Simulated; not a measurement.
A plane-wave DFT run (scalar-relativistic PAW potentials unless the input names others): input and command.

```yaml
crystal:
  lattice:
    - [0.0, 2.5637046392, 2.5637046392]
    - [2.5637046392, 0.0, 2.5637046392]
    - [2.5637046392, 2.5637046392, 0.0]
  atoms:
    - { symbol: ALx, position: [0.0, 0.0, 0.0] }
    - { symbol: P, position: [0.75, 0.75, 0.75] }
basis:
  ecutwfc: 420
kpoints:
  mp_grid: { grid: [10, 10, 10] }
hamiltonian:
  xc: pbesol
scf:
  occupations: { method: fixed }
  max_iter: 80
output:
  forces: true
  eigenvalues: true
  stress: true
```

```bash
dft run input.yaml --threads 1 --pin off --max-ram 3072MiB --backend cpu --events-out ev --progress --plain --runs-dir out
```

Question: What is wrong with this input?

Answer: The program refuses it, because of an unknown element (crystal.atoms[0].symbol: "Al" → "ALx"). With the sound run's settings it is accepted.

Abridged log:
```
Error: YAML parse error: error: line 7 column 17: `ALx` is not an element symbol (H … Og, case-exact)
 --> <input>:7:17
  |
5 |     - [2.5637046392, 2.5637046392, 0.0]
6 |   atoms:
7 |     - { symbol: ALx, position: [0.0, 0.0, 0.0] }
  |                 ^ `ALx` is not an element symbol (H … Og, case-exact)
8 |     - { symbol: P, position: [0.75, 0.75, 0.75] }
9 | basis:
  |
```